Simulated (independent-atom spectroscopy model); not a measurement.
# Data sheet for NiMoP from an independent-atom model

Density 8.392 g/cm³ (from a cell in the Crystallography Open Database); formula mass 186 g/mol; mass fractions Ni 31.6 %, Mo 51.7 %, P 16.7 %.

**X-ray optical constants.** Computed refractive index n = 1 − δ + iβ (Henke tables, independent atoms, no near-edge structure). The attenuation length counts photoabsorption alone, and no critical angle is given where β exceeds 0.3 δ.

```
hν (eV)          δ          β  attenuation length (μm)  critical angle (°)
  183.3  1.558e-02  1.191e-02                   0.0452                   –
    341  6.534e-03  5.282e-03                   0.0548                   –
    376  5.708e-03  4.298e-03                   0.0611                   –
  524.9  3.870e-03  2.109e-03                   0.0891                   –
    758  2.016e-03  7.012e-04                    0.186                   –
  929.7  1.414e-03  6.490e-04                    0.164                   –
 2984.3  1.654e-04  4.055e-05                    0.815                1.04
   3350  1.369e-04  2.705e-05                     1.09               0.948
 5414.7  5.420e-05  4.727e-06                     3.85               0.597
 9251.7  1.836e-05  1.267e-06                     8.42               0.347
```

The total electron density is 2.31 per Å³.

**Photoelectron survey.** Simulated without chemical shifts from Dirac-Slater cross sections, dipole angular factors and TPP-2M paths; analyser transmission is flat. The TPP-2M gap parameter is set to 0, which shortens the paths if the solid is an insulator. The tabulated P 2p energy lies about 5 eV above that of elemental phosphorus, near the values of phosphates. At this photon energy non-dipole terms are ignored and TPP-2M is extrapolated. Listed are full shells bound by more than 14 eV, with kinetic energy above 150 eV and area above 1 % of the strongest (a doublet is listed only if both partners pass the cuts on binding and kinetic energy, and then whole if its stronger partner passes 1 %); Auger lines and the 2s levels of N, O and F are left out, and shallow levels are bands in real solids.

Conditions: photon energy 2984.3 eV, 45° between source and analyser.

Peaks as binding energy (eV) (assignment, relative intensity): 35.5 (Mo 4p3/2, 6.6), 37.6 (Mo 4p1/2, 3.6), 63.2 (Mo 4s, 4.0), 66.2 (Ni 3p3/2, 8.4), 68.0 (Ni 3p1/2, 4.4), 110.8 (Ni 3s, 7.2), 135.3 (P 2p3/2, 3.1), 136.2 (P 2p1/2, 1.6), 189.3 (P 2s, 7.4), 227.9 (Mo 3d5/2, 21.1), 231.1 (Mo 3d3/2, 14.6), 394.0 (Mo 3p3/2, 42.1), 411.6 (Mo 3p1/2, 22.5), 506.3 (Mo 3s, 20.1), 852.7 (Ni 2p3/2, 56.3), 870.0 (Ni 2p1/2, 29.5), 1008.6 (Ni 2s, 35.5), 2145.5 (P 1s, 50.5), 2520.0 (Mo 2p3/2, 100.0), 2625.0 (Mo 2p1/2, 45.6).

**Core-loss edges.** Calculated core-loss signals from Born partial cross sections, each subshell integrated from its own tabulated edge; fine structure, white lines and giant resonances are missing. The tabulated P 2p energy lies about 5 eV above that of elemental phosphorus, near the values of phosphates. Listed are K, p, d and f edges from 35 to 3200 eV; where a pair is split by more than 0.35 of the window only the lower edge is given, and overlap of windows is ignored.

Conditions: 80 keV beam, collection semi-angle 50 mrad, window 200 eV.

| edge (eV) | assignment | relative intensity | cross section (b) |
| --- | --- | --- | --- |
| 36 | Mo N2,3 | 100.0 | 298000 |
| 66 | Ni M2,3 | 31.1 | 92600 |
| 135 | P L2,3 | 52.7 | 157000 |
| 228 | Mo M4,5 | 33.4 | 99300 |
| 394 | Mo M2,3 | 4.2 | 12500 |
| 853 | Ni L2,3 | 2.2 | 6440 |
| 2146 | P K | 0.073 | 218 |
| 2520 | Mo L3 | 0.10 | 304 |

**Electron mean free paths.** Calculated: TPP-2M for λ, Dirac partial waves of free atoms for elastic scattering, and the effective attenuation length L = λ(1 − 0.738 ω), ω being the single-scattering albedo. The TPP-2M gap parameter is set to 0, which shortens the paths if the solid is an insulator. Both formulas are extrapolated above 2 keV.

TPP-2M valence count per formula unit: 21; free-electron plasmon energy 28.1 eV.

```
energy (eV)  inelastic λ (nm)  elastic (nm)  transport (nm)  albedo  attenuation length (nm)
        200             0.573         0.275           0.770   0.427                    0.393
        273             0.676         0.324           0.979   0.408                    0.472
        700              1.25         0.538            2.53   0.331                    0.943
       1000              1.62         0.656            3.91   0.293                     1.27
       1400              2.09         0.797            6.08   0.256                     1.69
       4200              5.00          1.59            29.3   0.146                     4.47
       8000              8.54          2.48            79.6   0.097                     7.93
      10000              10.3          2.90             113   0.084                     9.67
```
